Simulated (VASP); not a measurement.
Mg2Ge:

```
Ge Mg
1.0
     0.00000    3.18900    3.18900
     3.18900    0.00000    3.18900
     3.18900    3.18900    0.00000
Ge Mg
1 2
Direct
  0.00000 0.00000 0.00000
  0.75000 0.75000 0.75000
  0.25000 0.25000 0.25000
```

Base run:

- Program: VASP 6.6.1
- Functional: LDA
- Potentials or basis: VASP PAW LDA potentials, release 64 (Ge_d, Mg)
- Cutoff: 520 eV
- k mesh: 6 × 6 × 6
- Occupations: gaussian, width 0.02 eV
- Spin: spin-orbit coupling, no magnetisation

Its results: pressure -2.7 GPa.

Q: The run is repeated on the same cell with these changes: functional from LDA to PBE; potentials or basis from VASP PAW LDA potentials, release 64 (Ge_d, Mg) to VASP PAW PBE potentials, release 64 (Ge_d, Mg). What comes out?

A: Pressure 0.8 GPa.

Cost: of two timed runs behind this (inputs of 3 atoms), the shorter took 4.1 min of wall time and the longer 4.7 min, on 2 MPI ranks of AMD EPYC 7R13 (Zen 3). The hosts were shared with other jobs, which can slow a run.
